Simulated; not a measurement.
**Ni: the effect of functional**

Crystal: Ni.

```
CELL_PARAMETERS angstrom
0.00000 1.73757 1.73757
1.73757 0.00000 1.73757
1.73757 1.73757 0.00000
ATOMIC_POSITIONS crystal
Ni 0.00000 0.00000 0.00000
```

Alike in all runs:

```yaml
Program: an electronic-structure code
Task: band structure
Potentials_or_basis: all-electron LAPW, scalar-relativistic
Cutoff: 320 eV (chosen from the basis error)
Basis_error_allowed: 0.001 eV/atom
k_mesh: 13 × 13 × 13
Occupations: fermi-dirac, width 0.05 eV
Spin: collinear spin, ferromagnetic start
Starting_moments: "[1.0] μB"
```

Q: One run gave: pressure -2.4 GPa; moment 0.63 μB. Which functional did it use?
A. r2SCAN
B. PBEsol
C. LDA

A: B.

| functional | pressure (GPa) | moment (μB) |
| --- | --- | --- |
| PBEsol | -2.4 | 0.63 |
| LDA | -10.3 | 0.62 |
| r2SCAN | 0.2 | 0.71 |

Runs at the PBE level aren't shown here.

Timing: 3 timed runs behind this needed 7.1 to 16 s of wall time each, on 2 threads of Intel Xeon Platinum 8488C (Sapphire Rapids). The hosts were shared with other jobs. The program was a development build.
